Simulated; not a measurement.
ZrTiN2: convergence with ecutfock ratio

Crystal: ZrTiN2.

```
Zr Ti N
1.0
     1.57391    0.90870    5.11815
    -1.57391    0.90870    5.11815
     0.00000   -1.81740    5.11815
Zr Ti N
1 1 2
Direct
  0.50000 0.50000 0.50000
  0.00000 0.00000 0.00000
  0.25633 0.25633 0.25633
  0.74367 0.74367 0.74367
```

The cell comes from a database or a generator and needn't be the stable form of this composition.

* Program: an electronic-structure code
* Task: convergence study
* Functional: HSE06
* Potentials or basis: built-in PAW
* Cutoff: 420 eV
* Density cutoff: 1680 eV
* k mesh: 5 × 5 × 5
* Occupations: cold, width 0.1 eV
* Spin: no spin polarisation

These are the settings of the first run; the series varies ecutfock ratio, with any setting tied to it.

Hardware: 2 threads of Arm Neoverse V1, with other jobs on the host.

Question: The values tried are 1, 2, 3, 4, loosest first. From which on does the energy stay within 1 meV/atom of the tightest run that finished?

Answer: From 2 on.

| ecutfock ratio | energy less the tightest run, at zero smearing (meV/atom) | SCF cycles | CPU time (s) | peak memory (GiB) |
| --- | --- | --- | --- | --- |
| 1 | 7.68 | 25 | 47 | 1.1 |
| 2 | 0.08 | 25 | 52 | 1.2 |
| 3 | 0.00 | 25 | 56 | 1.4 |
| 4 | 0.00 | 25 | 59 | 1.4 |

The tightest run that finished is the yardstick and may itself not be fully converged.

Caveat, for the tightest run too: the k mesh is coarse (spacing up to 0.47 Å⁻¹), so the values aren't converged, least of all with exact exchange.
